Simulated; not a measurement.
Epitaxial strain in TiGa3: moduli and critical thickness

Theory: DFT r2SCAN, scalar-relativistic, plane waves, PAW. (500 eV cutoff, 10×10×4 k-mesh, Gaussian smearing of 0.10 eV, no spin polarisation)

Reference structure (relaxed):

```xyz
8
Lattice="3.7614 0.0000 0.0000 0.0000 3.7614 0.0000 0.0000 0.0000 8.7325" Properties=species:S:1:pos:R:3 pbc="T T T"
Ti    0.0000    0.0000    0.0000
Ti    1.8807    1.8807    4.3662
Ga    1.8807    1.8807    0.0000
Ga    0.0000    1.8807    2.1831
Ga    1.8807    0.0000    2.1831
Ga    0.0000    0.0000    4.3662
Ga    1.8807    0.0000    6.5494
Ga    0.0000    1.8807    6.5494
```

The a-b plane is strained alike in both directions, as on a substrate, while c and the atoms relax within the symmetry that the strain leaves. Stress is positive in compression; energies are free energies at the smearing used, per atom. In a metal the modulus and the response of c depend on the k mesh and the smearing, and in simple metals such as Al they can be off by tens of per cent.

```csv
strain (%),c (Å),σ in plane (GPa),ΔE (meV/atom)
-3.0,8.8607,9.81,26.35
-2.0,8.8205,6.12,11.28
-1.0,8.7756,2.89,2.73
+0.0,8.7325,-0.01,0.00
+1.0,8.6872,-2.62,2.57
+2.0,8.6459,-4.98,9.99
+3.0,8.6045,-7.06,21.78
```

Task: Get the biaxial modulus twice, from the stresses and from the energies of the innermost pair.

Result: From stress: M = −Δσ/Δε = (2.89 − (-2.62)) / 0.020 = 275 GPa. Two in-plane directions each store σε/2, so the energy density is Mε²: M = (mean ΔE)/(V ε²) = 2.65 meV / (15.444 Å³ × 0.010²) × 0.16022 GPa Å³/meV = 275 GPa. The two agree.

Task: How well does Mε², with M from the stresses, predict the outermost points?

Result: 23.9 meV predicted against 26.4 computed at -3.0 %; 23.9 meV predicted against 21.8 computed at +3.0 %. Compression costs more than stretching, the usual sign of bonds that stiffen as they shorten.

Task: How does c respond, and up to what thickness can a film with 1 % or 2 % misfit stay coherent on a thick substrate?

Result: c answers with ε_c = −0.51 ε. In an isotropic solid that ratio is 2ν/(1 − ν), so ν = r/(2 + r) = 0.20. A film of thickness h stores Mε²h per area, 27.5 mJ/m² per nm at 1 %. The Matthews–Blakeslee balance for pure edge misfit dislocations, h = b/(8πf(1 + ν)) × (ln(h/b) + 1), with b taken as the in-plane vector a = 3.76 Å, solved by iteration, gives 4.3 nm at f = 1 % and 1.5 nm at 2 %. This is an isotropic estimate in which the moduli cancel; the real Burgers vector, glide system, anisotropy and slow kinetics can shift it by a factor of a few, mostly upward.

Wall times with 8 atoms in the input, where recorded: r2SCAN single point, 30 s; r2SCAN cell relaxation (6 runs), 96 s to 1.9 min each. They ran on one thread of Intel Xeon 6975P-C (Granite Rapids). Launch command: `dft run input.yaml --threads 1 --pin off --max-ram 2560MiB --backend cpu --events-out ev --progress --plain --runs-dir out`. This isn't a like-for-like benchmark. The hosts were shared with other jobs. The program was a development build.
